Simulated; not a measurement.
TiAu, 4 atoms in the cell. The structure is orthorhombic, space group Pmma (No. 51). The conventional cell has a = 4.615 Å, b = 2.955 Å, c = 4.948 Å, α = 90.00°, β = 90.00°, γ = 90.00°. Au (site symmetry mm2) is surrounded by 8 Ti at 2.83 to 2.90 Å and 4 Au at 2.89 to 2.96 Å. Ti (site symmetry mm2) is surrounded by 8 Au at 2.83 to 2.90 Å and 4 Ti at 2.91 to 2.96 Å. The cell is a database's computed one.

| Item | Value |
| --- | --- |
| Program | unnamed code |
| Task | single point |
| Functional | PBE |
| Potentials or basis | built-in PAW |
| Cutoff | 420 eV (not typed: the program's choice for these potentials) |
| k mesh | 6 × 9 × 6 |
| Occupations | gaussian, width 0.02 eV |
| Spin | no spin polarisation |

Potentials or basis: built-in PAW.

Run with:

```bash
$ dft run input.yaml --threads 2 --pin off --max-ram 5632MiB --backend cpu --events-out ev --progress --plain --runs-dir out
```

Hardware: 2 threads of Intel(R) Xeon(R) Platinum 8488C (Sapphire Rapids) (shared host).

Estimate the wall time of this run.

Run time: 3.8 s on 2 threads of Intel(R) Xeon(R) Platinum 8488C (Sapphire Rapids) (shared host), peak memory 0.51 GiB. Counts: scf iterations 7, plane waves 1311, k points 80, bands 38.
